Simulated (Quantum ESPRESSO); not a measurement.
## MgTe: zone-centre phonons and dielectric response under several settings

```xyz
2
Lattice="0.0000 2.9724 2.9724 2.9724 0.0000 2.9724 2.9724 2.9724 0.0000" Properties=species:S:1:pos:R:3 pbc="T T T"
Te    2.9724    2.9724    2.9724
Mg    0.0000    0.0000    0.0000
```

The cell comes from a database or a generator and needn't be the stable form of this composition.

All runs used Quantum ESPRESSO 7.5; no spin polarisation; occupations smeared at first, fixed for the response.

```tsv
level	potentials	k mesh (s: shifted)	geometry	cutoff (eV)	pressure (GPa)	lowest optical mode without the field (cm⁻¹)	highest mode with the field (cm⁻¹)	ε∞ (mean)	ε0 (mean)	Born charge of atom 1 (e)	sum of the Born charges (e)
LDA	JTH 2.0 LDA	6 × 6 × 6s	given cell, atoms relaxed	707	?	?	?	?	?	?	?
PBE	SSSP 1.3 efficiency PBE	8 × 8 × 8s	given cell	748	0.6	145	243	9.00	25.4	-2.73	0.00
```

Question: What stands in the row left open?

Answer: Pressure -2.3 GPa; lowest optical mode without the field 134 cm⁻¹; highest mode with the field 237 cm⁻¹; ε∞ 9.10; ε0 28.4; Born charge of atom 1 -2.75 e; sum of the Born charges -0.01 e.

For the row left open. Caveat: the mesh is thin for the dielectric tensor, Born charges and intensities, which usually come out too large.

The runs don't all hold the same shells in valence.

Wall-clock times: LDA phonon run, 9.4 min; PBE phonon run, 11 min. They ran on one thread of Arm Neoverse V2. The times give a sense of scale, and aren't a controlled comparison. The hosts were shared, so the times are rough.
